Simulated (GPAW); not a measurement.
## SbAs in GPAW: convergence with basis set

The system is SbAs.

```
Sb As
1.0
     2.01275    1.16206    3.61233
    -2.01275    1.16206    3.61233
     0.00000   -2.32412    3.61233
Sb As
1 1
Direct
  0.50000 0.50000 0.50000
  0.00000 0.00000 0.00000
```

Measurements of this composition are mostly on another form, of space group No. 160.

```yaml
Program: GPAW 26.7.0
Task: convergence study
Functional: PBE
Potentials_or_basis: GPAW PAW data sets (gpaw-data 1.2.1)
Basis: lcao:sz(dzp)
Grid_spacing: 0.16 Å
k_mesh: 6 × 6 × 6
Occupations: fermi-dirac, width 0.05 eV
Spin: no spin polarisation
```

These are the settings of the first run; the series varies basis set, with any setting tied to it.

Hardware: 1 thread of Arm Neoverse V2, on a shared host.

| basis set | energy less the tightest run, at zero smearing (meV/atom) | SCF cycles | CPU time (s) | peak memory (GiB) |
| --- | --- | --- | --- | --- |
| lcao:sz(dzp) | 864.35 | 8 | 10 | 0.16 |
| lcao:szp(dzp) | 397.09 | 8 | 32 | 0.17 |
| lcao:dz(dzp) | 550.80 | 9 | 15 | 0.17 |
| lcao:dzp | 268.64 | 9 | 41 | 0.18 |
| fd | -12.12 | 10 | 35 | 0.28 |
| pw | 0.00 | 9 | 15 | 0.17 |

Not settled before the last step: the energy (to 1 meV/atom). The tightest run that finished is the yardstick and may itself not be fully converged.

Spin-orbit coupling is left out, which matters for the levels of Sb.
